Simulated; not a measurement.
ZnNi: a run of the program with trial settings.

```yaml
crystal:
  lattice:
    - [2.7541809127, 0.0, 0.0]
    - [0.0, 2.7541809127, 0.0]
    - [0.0, 0.0, 3.214]
  atoms:
    - { symbol: Zn, position: [0.5, 0.5, 0.5] }
    - { symbol: Ni, position: [0.0, 0.0, 0.0] }
basis:
  ecutwfc: 420
  ecutrho_ratio: 5
kpoints:
  mp_grid: { grid: [6, 6, 4] }
hamiltonian:
  xc: pbe
  hubbard: { sites: [{ species: Zn, l: d, u: 3.1, j: 0.7 }] }
scf:
  occupations: { method: gaussian, width: 0.1 }
output:
  forces: true
  stress: true
  eigenvalues: true
```

Command:

```bash
dft run input.yaml --threads 1 --pin off --max-ram 1331MiB --backend cpu --events-out ev --progress --plain --runs-dir out
```

Output, shortened (HF is the Harris–Foulkes energy, dr2 the density residual in eV):

```text
Zn: projections on atomic orbitals take those of the free atom [Ar] 3d10 4s2, of charge +0.00 (hamiltonian.pseudopotentials.projection_atoms); the dataset's partial waves leave at most 6.8e-7 of an orbital's norm unspanned inside its sphere
Ni: projections on atomic orbitals take those of the free atom [Ne] 3s2 3p6 3d8 4s2, of charge +0.00 (hamiltonian.pseudopotentials.projection_atoms); the dataset's partial waves leave at most 1.6e-6 of an orbital's norm unspanned inside its sphere
Pseudopotential: Zn, paw, valence charge 12, recommended cutoff 420 eV (normal)
Pseudopotential: Ni, paw, valence charge 18, recommended cutoff 420 eV (normal)
Crystal: 2 atoms, lattice volume = 24.380 Å³
Basis set: ecut = 420 eV, 495 PW (Γ), exchange–correlation on 48×48×50 points (8 copies of the dense FFT grid, shifted against one another)
Bands: 19, of which v1, the nominal top of the filled ones, is band 15 counted from 1 (14 counted from 0)
Symmetry: 16 space group operations
Space group: P4/mmm (ITA 123), of the structure as read, at distance tolerance 2.9e-5 Å
k-points: 30 of 144
Initial density: superposition of atomic densities
SCF iter   1: HF=-9159.745603 eV  Δρ=1.29e-1  dr2=3.61e0
SCF iter   2: HF=-9159.685082 eV  Δρ=1.22e-1  dr2=1.78e0
SCF iter   3: HF=-9159.268488 eV  Δρ=2.06e-2  dr2=8.74e-2
SCF iter   4: HF=-9159.242683 eV  Δρ=1.16e-2  dr2=2.13e-2
   ...
SCF iter   7: HF=-9159.235059 eV  Δρ=6.56e-4  dr2=7.35e-5
SCF iter   8: HF=-9159.235048 eV  Δρ=4.53e-5  dr2=2.47e-7
SCF iter   9: F=-9159.235048 eV  HF=-9159.235048 eV  Δρ=8.87e-6  dr2=1.47e-8
SCF 1 converged in 9 iterations: F = -9159.235048 eV  dr2 = 1.47e-8
SCF converged after 9 iterations
Free energy (F): -9159.235048 eV
E sigma→0 (E₀):  -9159.234111 eV
Entropy (-TS):   -0.001875 eV (-0.937 meV/atom)
Fermi energy:    14.690165 eV
--- DFT+U+J on-site energies (Liechtenstein; fll double counting; per corrected site; eV) ---
  site 0 (l=d): U=3.1000  J=0.7000  Tr N=9.9680  E_int=124.697502  E_dc=124.659230  E_U=0.038272
--- Forces (eV/Å), atoms counted from 1 ---
  atom   1  Zn     0.00000000     0.00000000     0.00000000
  atom   2  Ni    -0.00000000     0.00000000     0.00000000
--- Stress (GPa, compression-positive) ---
       -1.475767       0.000000       0.000000
        0.000000      -1.475767       0.000000
        0.000000       0.000000      -0.363888
  P = ⅓ Tr σ = -1.1051 GPa (-11.051 kbar)
```

Settings here are deliberately varied, not converged. Under a U the state reached may not be the lowest.

Cost: 4 timed runs behind this took 1.8 to 17 s of wall time each, on one thread (processor not recorded). Of these: PBE single point, 1.8 s; PBE+U single point, 4.1 s. The times give a sense of scale, and aren't a controlled comparison. The program was a development build.
